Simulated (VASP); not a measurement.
# Correction: 25 tests in VASP, vacuum levels of a slab or layer

In 25 series on 23 materials only this choice changed; each option is compared with the first row's run of the same material. Wanted: face levels within 0.04 eV; energy within 2 meV/atom; forces within 0.02 eV/Å.

| Correction | Runs | Within half of the tolerance | Further off | No result | Median time against the first row |
|---|---|---|---|---|---|
| LDIPOL, IDIPOL 3, DIPOL, AMIN 0.01 | 25 | 25 | 0 | 0 | 1 |
| LDIPOL, default AMIN | 25 | 23 | 1 | 1 | 0.98 |
| LDIPOL, no DIPOL | 25 | 0 | 1 | 24 | – |
| IDIPOL 3 alone (energy only) | 24 | 0 | 23 | 1 | 0.90 |
| kernel truncation, full padding | 24 | 23 | 1 | 0 | 1.26 |

Times are compared on one kind of processor with the same number of cores, for runs of at least five seconds.

Among the options that agree in at least nine runs of ten, no other saves much time.

No result from «LDIPOL, default AMIN»: CdTe (slab); «IDIPOL 3 alone (energy only)»: CdTe (slab).

Materials: AlN, BP, BaTiO₃, BaZrO₃, BeS, BeTe, CaSe, CdTe, GaAs, GaN, GaP, GaSb, HfO₂, HgSe, HgTe, InAs, InP, MgSe, PbS, SiC, ZnO, ZnS, ZnSe.

Timing: 25 timed runs behind this (inputs of 4 to 15 atoms) needed 6.7 min to 2.2 h of wall time each (median 22 min), on 4 MPI ranks of various AMD EPYC and Intel Xeon processors. Launch command: `mpirun -np 4 vasp_std > vasp.out`. The hosts were shared, so the times are rough.
